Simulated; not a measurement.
# GaN (P6_3mc): settings compared

Aim: see how the results for GaN move with the level of theory and the settings. Levels: LDA+D4, PBEsol, RPBE, PBE, LDA. Tasks: density of states, band structure.

Everything below comes from runs of the program. Logs are shortened: lines on timing, memory, paths and dates and some standing lists are left out, and cuts for length are marked.

**Measured values to compare with.**

From “Studying electronic properties in GaN without electrical contacts using γ-γ vs e−-γ Perturbed Angular Correlations”, 2019, pmc:6823545, for a bulk crystal of GaN: band gap 3.503 ± 0.005 eV (direct).

How close the calculation comes is told below.

**1. The structure**

The structure is hexagonal, space group P6_3mc (No. 186). Conventional cell: a = 3.180 Å, b = 3.180 Å, c = 5.166 Å, α = 90.00°, β = 90.00°, γ = 120.00°. Ga (site symmetry 3m) has 4 N at 1.94 to 1.95 Å as nearest neighbours. N (site symmetry 3m) has 4 Ga at 1.94 to 1.95 Å as nearest neighbours.

**2. Density of states, LDA+D4**

File input.yaml:

```yaml
crystal:
  lattice:
    - [3.18, 0.0, 0.0]
    - [-1.59, 2.753960784, 0.0]
    - [0.0, 0.0, 5.166]
  atoms:
    - { symbol: Ga, position: [0.6666666667, 0.3333333333, 0.5] }
    - { symbol: Ga, position: [0.3333333333, 0.6666666667, 0.0] }
    - { symbol: "N", position: [0.6666666667, 0.3333333333, 0.875] }
    - { symbol: "N", position: [0.3333333333, 0.6666666667, 0.375] }
hamiltonian:
  xc: lda
  pseudopotentials: { kind: paw }
  dispersion: d4
kpoints:
  mp_grid: { grid: [10, 10, 5] }
scf:
  occupations: { method: gaussian, width: 0.05 }
  n_extra_bands: 10
output:
  forces: true
  stress: true
  eigenvalues: true
  dos: { projected: false, de: 0.05, nscf_kmesh: { grid: [15, 15, 8] } }
```

Potentials or basis: built-in PAW.

Started as:

```console
$ dft run input.yaml --threads 2 --pin off --max-ram 5632MiB --backend cpu --events-out ev --progress --plain --runs-dir out
```

What it wrote:

```text
Warning: the engine holds no damping parameters fitted to this dispersion correction and functional, so the run takes those fitted to pbe (hamiltonian.dispersion, under Limitations)
Warning: RAYON_NUM_THREADS=2 ignored (pool sized by the plan → 2); use --threads N
scf.n_extra_bands = 10 over 18 filled bands (N_el = 36.0): the run solves 28 bands
Engine: dft, x86_64-unknown-linux-gnu
Pseudopotentials: kind: paw
Pseudopotential: Ga, paw, valence charge 13, recommended cutoff 420 eV (normal), Ga.paw
Pseudopotential: N, paw, valence charge 5, recommended cutoff 420 eV (normal), N.paw
Functional definition: SPW92
  exchange = slater_x
  correlation = pw_c
Crystal: 4 atoms, lattice volume = 45.242 Å³
Basis set: ecut = 420 eV, 881 PW (Γ)
Bands: 28, of which v1, the nominal top of the filled ones, is band 18 counted from 1 (17 counted from 0)
Symmetry: 12 space group operations
Space group: P63mc (ITA 186), of the structure as read, at distance tolerance 3.6e-5 Å
k-points: 42 of 500 (time reversal used)
Non-local potential: Ga, projectors of the file, l = 0: 2, l = 1: 2, l = 2: 3, l = 3: 1
Non-local potential: N, projectors of the file, l = 0: 2, l = 1: 2, l = 2: 1
PAW form: soft (Blöchl's): semilocal exchange-correlation on the pseudo side does not see the compensation charge
PAW frozen core: Ga, regenerated for the run's functional, and the local potential with it (the file was generated under x = pbe(κ = 0.804, μ = 0.2195149727645171), c = pbe(β = 0.06672455060314922))
PAW frozen core: N, regenerated for the run's functional, and the local potential with it (the file was generated under x = pbe(κ = 0.804, μ = 0.2195149727645171), c = pbe(β = 0.06672455060314922))
PAW one-centre angular grid: Ga, 590 points (default); XC on 64 Gauss nodes
PAW one-centre angular grid: N, 110 points (default); XC on 64 Gauss nodes
Initial density: superposition of atomic densities (neutral atoms: chi_scale 0, normalization atom), corrected by the library's trained network
Initial wavefunctions: pseudopotential atomic-orbital guess
Functional: x = slater, c = lda
SCF iter   1: F=—  HF=-8165.815890 eV  |F-HF|=—  |Δ(HF+E_count)|=         —  Δρ=1.36e-2  dr2=8.03e-2  ethr=1.77e-3  ⟨swp⟩=5.1  Hψ=4772  notcnv=0  defer=9
preconditioner: auto → Resta (q_TF=auto, 2.626 Å⁻¹)  ε∞=3.7  [insulator: Δε(μ)=1.867 eV  Ē_g=19.981 eV  σ=0.050 eV  W_gap=1.00  n_scr=22 (ndim 8)  ℏωp=33.1 eV  f_vac=0.008  D(μ)=0.00/eV (n_scr^D=0)  ε∞_Penn≈3.7]
SCF iter   2: F=—  HF=-8165.798206 eV  |F-HF|=—  |Δ(HF+E_count)|=   1.77e-2  Δρ=6.38e-3  dr2=2.08e-2  ethr=2.23e-4  ⟨swp⟩=2.0  Hψ=1822  notcnv=0  defer=98
SCF iter   3: F=—  HF=-8165.792969 eV  |F-HF|=—  |Δ(HF+E_count)|=   5.24e-3  Δρ=1.42e-3  dr2=4.60e-4  ethr=5.77e-5  ⟨swp⟩=2.5  Hψ=1792  notcnv=0  defer=98
SCF iter   4: F=—  HF=-8165.792318 eV  |F-HF|=—  |Δ(HF+E_count)|=   6.51e-4  Δρ=6.00e-4  dr2=8.06e-5  ethr=1.28e-6  ⟨swp⟩=2.0  Hψ=1833  notcnv=0  defer=98
SCF iter   5: F=—  HF=-8165.792293 eV  |F-HF|=—  |Δ(HF+E_count)|=   2.45e-5  Δρ=5.29e-5  dr2=1.34e-6  ethr=2.24e-7  ⟨swp⟩=2.0  Hψ=1833  notcnv=0  defer=98
SCF iter   6: F=-8165.792294 eV  HF=-8165.792294 eV  |F-HF|=7.74e-9  |Δ(HF+E_count)|=   1.02e-7  Δρ=1.39e-5  dr2=8.60e-8  ethr=2.78e-10  ⟨swp⟩=7.5  Hψ=5827  notcnv=0
SCF 1 converged in 6 iterations: F = -8165.792294 eV  dr2 = 8.60e-8
NSCF: frozen V_eff on 135 k-points
SCF converged after 6 iterations
Free energy (F): -8165.792294 eV
Harris-Foulkes:  -8165.792294 eV  (|F-HF|=7.74e-9)
Internal energy: -8165.792294 eV  (E = F + TS)
E sigma→0 (E₀):  -8165.792294 eV
Fermi energy:    10.468393 eV
--- Per-component energies (eV) ---
  E_band       = -20.338302
  E_kinetic    = 494.128822
  E_local      = -3895.625383  (includes V_loc(G=0)·N_el)
  E_nonlocal   = 955.252280
  E_hartree    = 1788.277686
  E_xc         = -255.711066
  E_vxc        = -268.464404  (∫ρ·V_xc dr)
  E_paw        = -4070.285551  (= ΣΔE_a)
  E_vpaw       = -882.193867  (= ΣTr[D̂ρ^β])
  E_aug_tail   = 0.000021  (compensation charges beyond the density's cutoff)
  E_ewald      = -3183.826728
  E_disp       = -1.619422  (pairwise vdW)
  E_core_change = 3.617048  (= ΣΔE_core)
  E_smearing   = -0.000000  (= −TS)
  E_closure    = -0.000000  (closes the sum)
  Σ components = -8165.792294   (vs F -8165.792294, Δ=0.00e0)
--- Forces (eV/Å), atoms counted from 1 ---
  atom   1  Ga     0.00000000    -0.00000000    -0.12550718
  atom   2  Ga     0.00000000     0.00000000    -0.12550718
  atom   3  N      0.00000000    -0.00000000     0.12550396
  atom   4  N      0.00000000     0.00000000     0.12550396
  max |Σ_I F_I| component: 6.43e-6 eV/Å
--- Stress (GPa, compression-positive) ---
      -10.997590       0.000000      -0.000000
        0.000000     -10.997590       0.000000
       -0.000000       0.000000      -8.843646
  P = ⅓ Tr σ = -10.2796 GPa (-102.796 kbar)
--- Band table (eV; the first three rows and the last of 42) ---
  k-point 0: bands = ["-6.4618", "-5.5753", "-4.1236", "-4.1017", "-4.1017", "-4.0384", "-4.0384", "-3.8486", "-3.8486", "-3.7460", "-3.7460", "-2.3517", "2.2551", "8.4074", "8.4074", "9.4190", "9.4816", "9.4816", "11.4543", "13.6771", "18.5809", "19.2213", "19.2213", "20.1371", "21.0744", "21.0744", "23.8984", "25.0337"]
  k-point 1: bands = ["-6.3429", "-5.6122", "-4.0996", "-4.0996", "-4.0889", "-4.0480", "-4.0480", "-3.8352", "-3.8352", "-3.7525", "-3.7525", "-2.7796", "3.0020", "8.3568", "8.5052", "8.5052", "9.3743", "9.3743", "12.3147", "13.7567", "18.3156", "19.2617", "19.2743", "19.2743", "20.7203", "20.7203", "24.2795", "25.5631"]
  k-point 2: bands = ["-6.0495", "-5.7605", "-4.0897", "-4.0897", "-4.0698", "-4.0698", "-3.9251", "-3.8041", "-3.8041", "-3.7727", "-3.7727", "-3.4845", "4.6508", "6.5527", "8.7652", "8.7652", "9.0974", "9.0974", "13.3953", "13.8337", "17.8734", "18.1056", "19.5227", "19.5227", "20.0497", "20.0497", "25.0887", "26.1796"]
  k-point 41: bands = ["-5.4350", "-5.4208", "-4.0111", "-3.9893", "-3.9756", "-3.9239", "-3.8375", "-3.8350", "-3.7979", "-3.7884", "-2.0084", "-1.8738", "3.1842", "3.3223", "5.0076", "5.7603", "7.6449", "7.9457", "15.6756", "15.7232", "16.6935", "17.1942", "18.3238", "18.5124", "22.3758", "23.0711", "23.6893", "24.4398"]
```

It took 13 s on 2 threads of Intel Xeon at 2.50GHz (Skylake/Cascade Lake), shared host; peak memory 0.38 GiB.

What came out:

```
Free energy            : -8165.7923 eV
Pressure               : -10.3 GPa
Largest force          : 0.126 eV/Å
Band gap on the k mesh : 1.97 eV, direct
```

Forces in eV/Å, atoms in the order of the input:
```
Ga   0.000  0.000 -0.126
Ga   0.000  0.000 -0.126
N    0.000  0.000  0.126
N    0.000  0.000  0.126
```

Levels at points of the mesh, in eV from the valence-band top:
| k point | band 16 | band 17 | band 18 | band 19 | band 20 | band 21 |
| --- | --- | --- | --- | --- | --- | --- |
| (0.00, 0.00, 0.00) | -0.06 | 0.00 | 0.00 | 1.97 | 4.20 | 9.10 |
| (0.00, -0.50, 0.00) | -2.81 | -2.30 | -1.00 | 4.92 | 5.53 | 5.94 |

States per cell in windows of 1 eV (zero at the valence-band top; states under -8 eV left out):
```tsv
from (eV)	total
-8.0	0.01
-7.0	1.63
-6.0	1.34
-5.0	1.13
-4.0	1.57
-3.0	2.30
-2.0	3.02
-1.0	0.99
0.0	0.00
1.0	0.00
2.0	0.03
3.0	0.14
4.0	1.20
5.0	1.91
6.0	1.09
7.0	2.56
```

Caveat: odd divisions of the mesh miss points on the zone boundary, where band edges often lie, so the gap on the mesh can be too wide; the pressure holds a Pulay correction of +0.6 GPa for the finite cutoff; the PAW data sets come from PBE, with cores solved anew for the run's functional, which leaves a small shift of forces and pressure; the dispersion damping was fitted for another functional or another form of the correction.

**3. Band structure, PBEsol, spin-orbit coupling, no magnetisation**

File input.yaml:

```yaml
crystal:
  lattice:
    - [3.18, 0.0, 0.0]
    - [-1.59, 2.753960784, 0.0]
    - [0.0, 0.0, 5.166]
  atoms:
    - { symbol: Ga, position: [0.6666666667, 0.3333333333, 0.5] }
    - { symbol: Ga, position: [0.3333333333, 0.6666666667, 0.0] }
    - { symbol: "N", position: [0.6666666667, 0.3333333333, 0.875] }
    - { symbol: "N", position: [0.3333333333, 0.6666666667, 0.375] }
hamiltonian:
  xc: pbesol
  pseudopotentials: { kind: paw_fr }
magnetization:
  noncollinear: true
  spin_orbit: true
kpoints:
  mp_grid: { grid: [7, 7, 4] }
  band_path:
    path:
      - [[0.0, 0.0, 0.0], [0.5, 0.0, 0.0], [0.3333333333, 0.3333333333, 0.0], [0.0, 0.0, 0.0], [0.0, 0.0, 0.5], [0.5, 0.0, 0.5], [0.3333333333, 0.3333333333, 0.5], [0.0, 0.0, 0.5]]
      - [[0.5, 0.0, 0.5], [0.5, 0.0, 0.0]]
      - [[0.3333333333, 0.3333333333, 0.0], [0.3333333333, 0.3333333333, 0.5]]
    npoints: 14
scf:
  occupations: { method: fermi_dirac, width: 0.05 }
  n_extra_bands: 10
output:
  forces: true
  stress: true
  eigenvalues: true
  fatbands: true
  write_density: true
  write_potential: true
  elf: true
  volumetric_format: npy
```

Potentials or basis: built-in PAW.

Started as:

```console
$ dft run input.yaml --threads 2 --pin off --max-ram 5632MiB --backend cpu --events-out ev --progress --plain --runs-dir out
```

What it wrote:

```text
Warning: RAYON_NUM_THREADS=2 ignored (pool sized by the plan → 2); use --threads N
scf.n_extra_bands = 10 over 36 filled bands (N_el = 36.0): the run solves 46 bands
[... 1 set-up line as earlier in the session ...]
Pseudopotentials: kind: paw_fr
Pseudopotential: Ga, paw_fr, valence charge 13, recommended cutoff 420 eV (normal), Ga.paw#standard-fr
Pseudopotential: N, paw_fr, valence charge 5, recommended cutoff 420 eV (normal), N.paw#standard-fr
Functional definition: PBEsol
  exchange = pbesol_x
  correlation = pbesol_c
[... 55 lines left out ...]
  E_core_change = 1.788009  (= ΣΔE_core)
  E_smearing   = -0.000000  (= −TS)
  E_closure    = 0.000000  (closes the sum)
  Σ components = -8245.843226   (vs F -8245.843226, Δ=0.00e0)
--- Forces (eV/Å), atoms counted from 1 ---
  atom   1  Ga     0.00000000    -0.00000000    -0.13277921
  atom   2  Ga     0.00000000     0.00000000    -0.13277921
  atom   3  N      0.00000000    -0.00000000     0.13278904
  atom   4  N     -0.00000000     0.00000000     0.13278904
  max |Σ_I F_I| component: 1.97e-5 eV/Å
--- Stress (GPa, compression-positive) ---
        0.301530      -0.000000      -0.000000
        0.000000       0.301530       0.000000
       -0.000000       0.000000       2.382046
  P = ⅓ Tr σ = 0.9950 GPa (9.950 kbar)
--- Band table (eV; the first three rows and the last of 24) ---
  k-point 0: bands = ["-6.3505", "-6.3505", "-5.4030", "-5.4030", "-3.9696", "-3.9696", "-3.9621", "-3.9621", "-3.9223", "-3.9223", "-3.5973", "-3.5973", "-3.5733", "-3.5733", "-3.4618", "-3.4618", "-3.4145", "-3.4145", "-3.3944", "-3.3944", "-3.2627", "-3.2627", "-2.1025", "-2.1025", "2.4924", "2.4924", "8.6247", "8.6247", "8.6510", "8.6510", "9.6497", "9.6497", "9.7095", "9.7095", "9.7150", "9.7150", "11.6195", "11.6195", "13.9297", "13.9297", "18.8586", "18.8586", "19.4066", "19.4066", "19.6248", "19.6248"]
  k-point 1: bands = ["-6.1682", "-6.1682", "-5.4782", "-5.4782", "-3.9655", "-3.9655", "-3.9320", "-3.9320", "-3.9207", "-3.9207", "-3.6244", "-3.6244", "-3.5806", "-3.5806", "-3.4546", "-3.4546", "-3.3941", "-3.3941", "-3.3728", "-3.3728", "-3.2799", "-3.2799", "-2.6657", "-2.6657", "3.5868", "3.5868", "8.1427", "8.1427", "8.7753", "8.7753", "8.7997", "8.7997", "9.5421", "9.5421", "9.5526", "9.5526", "12.8120", "12.8120", "14.0376", "14.0376", "18.4684", "18.4684", "19.1827", "19.1827", "19.5615", "19.5615"]
  k-point 2: bands = ["-5.7653", "-5.7653", "-5.7653", "-5.7653", "-3.9514", "-3.9514", "-3.9514", "-3.9514", "-3.7638", "-3.7638", "-3.7638", "-3.7638", "-3.5018", "-3.5018", "-3.5018", "-3.5018", "-3.3241", "-3.3241", "-3.3241", "-3.3241", "-3.2768", "-3.2768", "-3.2768", "-3.2768", "5.8057", "5.8057", "5.8057", "5.8057", "9.1514", "9.1514", "9.1514", "9.1514", "9.1701", "9.1701", "9.1701", "9.1701", "13.9347", "13.9347", "13.9347", "13.9347", "18.1389", "18.1389", "18.1389", "18.1389", "19.9652", "19.9652"]
  k-point 23: bands = ["-5.2739", "-5.2739", "-5.2192", "-5.2192", "-3.8945", "-3.8945", "-3.8117", "-3.8117", "-3.7138", "-3.7138", "-3.5761", "-3.5761", "-3.4514", "-3.4514", "-3.3894", "-3.3894", "-3.3270", "-3.3270", "-3.2975", "-3.2975", "-1.8311", "-1.8311", "-1.7425", "-1.7425", "3.4737", "3.4737", "3.4803", "3.4803", "5.7152", "5.7152", "5.7643", "5.7643", "8.1271", "8.1271", "8.1398", "8.1398", "15.7483", "15.7483", "15.7744", "15.7744", "17.3176", "17.3176", "17.3507", "17.3507", "18.6576", "18.6576"]
```

bands.tsv:

```text
[... 131 lines left out ...]
```

It took 59 s on 2 threads of Intel Xeon at 2.50GHz (Skylake/Cascade Lake), shared host; peak memory 0.6 GiB.

What came out:

- Free energy: -8245.8432 eV
- Pressure: 1.0 GPa
- Largest force: 0.133 eV/Å
- Band gap on the k mesh: 1.90 eV, direct
- Band gap along the path: 1.90 eV, direct

Forces in eV/Å, atoms in the order of the input:
```
Ga   0.000  0.000 -0.133
Ga   0.000  0.000 -0.133
N    0.000  0.000  0.133
N    0.000  0.000  0.133
```

Levels at the corners of the path, in eV from the valence-band top:
```csv
point,band 34,band 35,band 36,band 37,band 38,band 39
Γ,-0.01,0.00,0.00,1.90,1.90,4.21
M,-2.31,-1.00,-1.00,4.94,4.94,5.53
K,-3.06,-2.76,-2.76,4.96,4.96,7.82
Γ,-0.01,0.00,0.00,1.90,1.90,4.21
A,-0.54,-0.54,-0.54,4.22,4.22,4.22
L,-1.94,-1.94,-1.94,4.30,4.30,4.30
H,-1.53,-1.52,-1.52,6.38,6.38,6.41
A,-0.54,-0.54,-0.54,4.22,4.22,4.22
L,-1.94,-1.94,-1.94,4.30,4.30,4.30
M,-2.31,-1.00,-1.00,4.94,4.94,5.53
K,-3.06,-2.76,-2.76,4.96,4.96,7.82
H,-1.53,-1.52,-1.52,6.38,6.38,6.41
```

Caveat: the pressure holds a Pulay correction of +0.5 GPa for the finite cutoff; the PAW data sets come from PBE, with cores solved anew for the run's functional, which leaves a small shift of forces and pressure.

(Continued in part 2 of 3.)
